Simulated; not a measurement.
GaGeTe:

```xyz
6
Lattice="2.0361 1.1755 12.0049 -2.0361 1.1755 12.0049 0.0000 -2.3511 12.0049" Properties=species:S:1:pos:R:3 pbc="T T T"
Te    0.0000    0.0000   31.9222
Te    0.0000    0.0000    4.0925
Ge    0.0000    0.0000   24.4095
Ge    0.0000    0.0000   11.6053
Ga    0.0000    0.0000   26.8456
Ga    0.0000    0.0000    9.1691
```

The cell is a database's computed one.

Base run:

| Property | Result |
| --- | --- |
| Program | unnamed code |
| Functional | r2SCAN |
| Potentials or basis | built-in PAW |
| Cutoff | 500 eV |
| Density cutoff | 2000 eV |
| k mesh | 6 × 6 × 6 |
| Occupations | fermi-dirac, width 0.05 eV |
| Spin | spin-orbit coupling, no magnetisation |

Its results: band gap on the k mesh 0.52 eV, direct; pressure 0.0 GPa; largest force 0.008 eV/Å.

Question: The run is repeated on the same cell with these changes: functional from r2SCAN to PBEsol; cutoff from 500 eV to 420 eV; density cutoff from 2000 eV to 1680 eV; k mesh from 6 × 6 × 6 to 8 × 8 × 8. What comes out?

Answer: Band gap on the k mesh 0.14 eV, direct; pressure -0.5 GPa; largest force 0.034 eV/Å.

Several settings changed at once, so the effect can't be laid on one alone.

Caveats: the PAW data sets come from PBE, with cores solved anew for the run's functional, which leaves a small shift of forces and pressure.

Not every run made on this cell is shown here.

Wall times with 6 atoms in the input: PBEsol band structure with spin-orbit coupling, 9.8 min on 2 threads of Arm Neoverse V2; r2SCAN band structure with spin-orbit coupling, 16 min on 2 threads of Arm Neoverse V1. This isn't a like-for-like benchmark. The hosts were shared, so the times are rough. The program was a development build.
